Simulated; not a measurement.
# CuO (P-1): further runs, part 2 of 2

The steps go on from the part before.

## Step 5: Single point, LDA, 10.51 Å³/atom (volume scaled by 0.98)

Contents of input.yaml:

```yaml
crystal:
  lattice:
    - [2.8601748718, 0.0, 0.0]
    - [0.0388105168, 2.859954874, 0.0]
    - [0.0173779641, 0.0171291597, 5.1415976211]
  atoms:
    - { symbol: Cu, position: [0.0, 0.5, 0.0] }
    - { symbol: Cu, position: [0.5, 0.0, 0.5] }
    - { symbol: O, position: [0.99842397, 0.00167178, 0.7498871] }
    - { symbol: O, position: [0.00157603, 0.99832822, 0.2501129] }
hamiltonian:
  xc: lda
  pseudopotentials: { kind: paw }
kpoints:
  mp_grid: { grid: [9, 9, 5] }
scf:
  occupations: { method: fermi_dirac, width: 0.05 }
output:
  forces: true
  stress: true
  eigenvalues: true
```

The run is started by

```sh
dft run input.yaml --threads 2 --pin off --max-ram 5632MiB --backend cpu --events-out ev --progress --plain --runs-dir out
```

Wall time 6.2 s (2 threads of Arm Neoverse V2, shared host); peak memory 0.44 GiB.

The run converged. Its results:

- Free energy: -14219.3223 eV
- Pressure: -5.2 GPa
- Largest force: 0.014 eV/Å
- Band gap on the k mesh: none (metal or under the smearing width)

Caveat: the pressure holds a Pulay correction of +0.9 GPa for the finite cutoff; the run has no spin polarisation; semilocal functionals often make such compounds metallic where correlation or magnetic order opens a gap, which also shifts bond lengths; the PAW data sets come from PBE, with cores solved anew for the run's functional, which leaves a small shift of forces and pressure.

## Step 6: Single point, LDA, 10.73 Å³/atom

Edit input.yaml of step 5 so:

```diff
@@ -2,5 +2,5 @@
   lattice:
-    - [2.8601748718, 0.0, 0.0]
-    - [0.0388105168, 2.859954874, 0.0]
-    - [0.0173779641, 0.0171291597, 5.1415976211]
+    - [2.8795009639, 0.0, 0.0]
+    - [0.039072758, 2.8792794796, 0.0]
+    - [0.0174953863, 0.0172449008, 5.1763391994]
   atoms:
```

Potentials or basis: built-in PAW.

The run is started by

```sh
dft run input.yaml --threads 2 --pin off --max-ram 5632MiB --backend cpu --events-out ev --progress --plain --runs-dir out
```

It took 5.7 s on 2 threads of Arm Neoverse V2, shared host; peak memory 0.45 GiB.

Results (log left out):

| Item | Value |
| --- | --- |
| Free energy | -14219.2855 eV |
| Pressure | -8.5 GPa |
| Largest force | 0.015 eV/Å |
| Band gap on the k mesh | none (metal or under the smearing width) |

Caveat: the pressure holds a Pulay correction of +0.9 GPa for the finite cutoff; the run has no spin polarisation; semilocal functionals often make such compounds metallic where correlation or magnetic order opens a gap, which also shifts bond lengths; the PAW data sets come from PBE, with cores solved anew for the run's functional, which leaves a small shift of forces and pressure.

## Step 7: Single point, LDA, 10.94 Å³/atom (volume scaled by 1.02)

Edit input.yaml of step 6 so:

```diff
@@ -2,5 +2,5 @@
   lattice:
-    - [2.8795009639, 0.0, 0.0]
-    - [0.039072758, 2.8792794796, 0.0]
-    - [0.0174953863, 0.0172449008, 5.1763391994]
+    - [2.8985710625, 0.0, 0.0]
+    - [0.0393315255, 2.8983481113, 0.0]
+    - [0.0176112532, 0.0173591088, 5.2106205905]
   atoms:
```

The run is started by

```sh
dft run input.yaml --threads 2 --pin off --max-ram 5632MiB --backend cpu --events-out ev --progress --plain --runs-dir out
```

Wall time 6.3 s (2 threads of Arm Neoverse V2, shared host); peak memory 0.45 GiB.

The run converged. Its results:

| Item | Value |
| --- | --- |
| Free energy | -14219.2320 eV |
| Pressure | -11.4 GPa |
| Largest force | 0.016 eV/Å |
| Band gap on the k mesh | none (metal or under the smearing width) |

Caveat: the pressure holds a Pulay correction of +0.9 GPa for the finite cutoff; the run has no spin polarisation; semilocal functionals often make such compounds metallic where correlation or magnetic order opens a gap, which also shifts bond lengths; the PAW data sets come from PBE, with cores solved anew for the run's functional, which leaves a small shift of forces and pressure.

## Step 8: Single point, LDA, 11.16 Å³/atom (volume scaled by 1.04)

Edit input.yaml of step 7 so:

```diff
@@ -2,5 +2,5 @@
   lattice:
-    - [2.8985710625, 0.0, 0.0]
-    - [0.0393315255, 2.8983481113, 0.0]
-    - [0.0176112532, 0.0173591088, 5.2106205905]
+    - [2.9173934799, 0.0, 0.0]
+    - [0.0395869322, 2.917169081, 0.0]
+    - [0.0177256152, 0.0174718334, 5.2444567372]
   atoms:
```

The run is started by

```sh
dft run input.yaml --threads 2 --pin off --max-ram 5632MiB --backend cpu --events-out ev --progress --plain --runs-dir out
```

Run time: 6.4 s. Hardware: 2 threads of Arm Neoverse V2, shared host; peak memory 0.45 GiB.

It converged, with:

| Property | Result |
| --- | --- |
| Free energy | -14219.1637 eV |
| Pressure | -14.0 GPa |
| Largest force | 0.017 eV/Å |
| Band gap on the k mesh | none (metal or under the smearing width) |

Caveat: the pressure holds a Pulay correction of +0.9 GPa for the finite cutoff; the run has no spin polarisation; semilocal functionals often make such compounds metallic where correlation or magnetic order opens a gap, which also shifts bond lengths; the PAW data sets come from PBE, with cores solved anew for the run's functional, which leaves a small shift of forces and pressure.

## Step 9: Single point, LDA, 11.37 Å³/atom (volume scaled by 1.06)

Edit input.yaml of step 8 so:

```diff
@@ -2,5 +2,5 @@
   lattice:
-    - [2.9173934799, 0.0, 0.0]
-    - [0.0395869322, 2.917169081, 0.0]
-    - [0.0177256152, 0.0174718334, 5.2444567372]
+    - [2.935976105, 0.0, 0.0]
+    - [0.0398390851, 2.9357502767, 0.0]
+    - [0.0178385202, 0.017583122, 5.2778618209]
   atoms:
```

Potentials or basis: built-in PAW.

The run is started by

```sh
dft run input.yaml --threads 2 --pin off --max-ram 5632MiB --backend cpu --events-out ev --progress --plain --runs-dir out
```

It took 6.5 s on 2 threads of Arm Neoverse V2, shared host; peak memory 0.46 GiB.

The run converged. Its results:

```
Free energy            : -14219.0824 eV
Pressure               : -16.3 GPa
Largest force          : 0.017 eV/Å
Band gap on the k mesh : none (metal or under the smearing width)
```

Caveat: the pressure holds a Pulay correction of +0.8 GPa for the finite cutoff; the run has no spin polarisation; semilocal functionals often make such compounds metallic where correlation or magnetic order opens a gap, which also shifts bond lengths; the PAW data sets come from PBE, with cores solved anew for the run's functional, which leaves a small shift of forces and pressure.

## Step 10: Equation of state, LDA

This step only gathers the single runs of the series.

Results:

```yaml
Equilibrium_volume: 10.22 Å³/atom
Bulk_modulus_at_fixed_shape_and_positions: 195 GPa
Pressure_derivative_of_the_bulk_modulus: 4.6
```

Energy against volume, from the lowest point:
| volume (Å³/atom) | energy (meV/atom) |
| --- | --- |
| 10.085 | 0.67 |
| 10.300 | 0.00 |
| 10.515 | 4.61 |
| 10.729 | 13.81 |
| 10.944 | 27.20 |
| 11.158 | 44.28 |
| 11.373 | 64.59 |

Caveat: the cell was scaled at fixed shape and fractional positions, which overstates the stiffness of a crystal with free parameters, most of all of layers and chains; the run has no spin polarisation.

## Step 11: Band structure, r2SCAN

Contents of input.yaml:

```yaml
crystal:
  lattice:
    - [2.8795009639, 0.0, 0.0]
    - [0.039072758, 2.8792794796, 0.0]
    - [0.0174953863, 0.0172449008, 5.1763391994]
  atoms:
    - { symbol: Cu, position: [0.0, 0.5, 0.0] }
    - { symbol: Cu, position: [0.5, 0.0, 0.5] }
    - { symbol: O, position: [0.99842397, 0.00167178, 0.7498871] }
    - { symbol: O, position: [0.00157603, 0.99832822, 0.2501129] }
hamiltonian:
  xc: r2scan
  pseudopotentials: { kind: paw }
kpoints:
  mp_grid: { grid: [9, 9, 5] }
  band_path:
    path:
      - [[0.0, 0.0, 0.0], [0.5, 0.5, 0.0], [0.5009280546, 0.5009280546, 0.4940215567], [0.5, 0.5, 0.5], [0.5075950467, 0.4924049533, 0.5]]
      - [[0.4924049533, -0.4924049533, 0.5], [0.0, 0.0, 0.5], [0.4990719454, 0.4990719454, 0.5059784433]]
      - [[0.5, 0.5, 0.0], [0.5066808622, 0.4933191378, 0.0]]
      - [[0.4933191378, -0.4933191378, 0.0], [0.0, 0.0, 0.0], [0.5, 0.0, 0.0]]
      - [[0.5, 0.0, 0.5], [0.0, 0.0, 0.0]]
    npoints: 14
scf:
  occupations: { method: fermi_dirac, width: 0.05 }
  n_extra_bands: 10
output:
  forces: true
  stress: true
  eigenvalues: true
  fatbands: false
  write_density: true
  write_potential: true
  elf: true
  volumetric_format: npy
```

The run is started by

```sh
dft run input.yaml --threads 2 --pin off --max-ram 5632MiB --backend cpu --events-out ev --progress --plain --runs-dir out
```

It took 25 s on 2 threads of Arm Neoverse V2, shared host; peak memory 0.62 GiB.

Results (log left out):

| Item | Value |
| --- | --- |
| Free energy | -14397.2885 eV |
| Pressure | -0.7 GPa |
| Largest force | 0.012 eV/Å |
| Band gap on the k mesh | none (metal or under the smearing width) |

Forces in eV/Å, atoms in the order of the input:
```
Cu   0.000  0.000  0.000
Cu   0.000  0.000  0.000
O    0.004 -0.005  0.010
O   -0.004  0.005 -0.010
```

Stress tensor (GPa, compression positive):
```
 0.22 -0.06 -0.01
-0.06  0.19  0.00
-0.01  0.00 -2.51
```

Levels at the corners of the path, in eV from the Fermi level:
```
point  band 21  band 22  band 23  band 24  band 25  band 26  band 27  band 28  band 29  band 30
    Γ    -2.64    -2.64    -2.56    -2.28     0.66     0.70     1.74     6.61     7.77    14.19
    Y    -2.62    -2.61    -1.58    -1.36    -1.35     1.23     2.39     7.44    10.37    10.65
    F    -2.20    -2.20    -1.58    -1.58    -0.45    -0.40     4.21     4.29    11.46    11.48
    L    -2.20    -2.20    -1.58    -1.58    -0.43    -0.43     4.25     4.25    11.46    11.47
    I    -2.20    -2.20    -1.58    -1.58    -0.43    -0.43     4.25     4.26    11.46    11.48
   I1    -2.20    -2.20    -1.58    -1.58    -0.43    -0.43     4.25     4.26    11.46    11.48
    Z    -2.60    -2.60    -1.75    -1.75     0.11     0.12     3.86     3.87    12.17    12.18
   F1    -2.20    -2.20    -1.58    -1.58    -0.45    -0.40     4.21     4.29    11.46    11.48
    Y    -2.62    -2.61    -1.58    -1.36    -1.35     1.23     2.39     7.44    10.37    10.65
   X1    -2.62    -2.61    -1.58    -1.36    -1.35     1.23     2.40     7.43    10.37    10.66
    X    -2.62    -2.61    -1.58    -1.36    -1.35     1.23     2.40     7.43    10.37    10.66
    Γ    -2.64    -2.64    -2.56    -2.28     0.66     0.70     1.74     6.61     7.77    14.19
    N    -2.57    -2.15    -1.75    -1.71     0.24     0.47     3.80     6.43     7.10    11.73
    M    -2.71    -2.63    -2.25    -1.96    -0.13     0.68     4.53     6.37     8.86     9.64
    Γ    -2.64    -2.64    -2.56    -2.28     0.66     0.70     1.74     6.61     7.77    14.19
```

Caveat: the run has no spin polarisation; semilocal functionals often make such compounds metallic where correlation or magnetic order opens a gap, which also shifts bond lengths; the PAW data sets come from PBE, with cores solved anew for the run's functional, which leaves a small shift of forces and pressure. With open d or f shells a metallic result of r2SCAN can be an artefact of self-interaction; +U or a hybrid may open a gap.

## Step 12: The runs side by side

```csv
task,level,cutoff (eV),points for each segment of the path,gap on the mesh (eV),pressure (GPa),largest force (eV/Å)
band structure,LDA,420,14,none,-8.5,0.01
equation of state,LDA,420,-,-,-,-
band structure,r2SCAN,500,14,none,-0.7,0.01
```

Alike in all rows: potentials or basis built-in PAW; no spin polarisation; cell as given; k mesh 9 × 9 × 5; smearing fermi-dirac 0.05 eV.

Caveats: the run has no spin polarisation; semilocal functionals often make such compounds metallic where correlation or magnetic order opens a gap, which also shifts bond lengths (some runs); the PAW data sets come from PBE, with cores solved anew for the run's functional, which leaves a small shift of forces and pressure (some runs); the cell was scaled at fixed shape and fractional positions, which overstates the stiffness of a crystal with free parameters, most of all of layers and chains (some runs).

Total energies depend on the potentials used, so only differences within one code and one set of settings carry meaning.
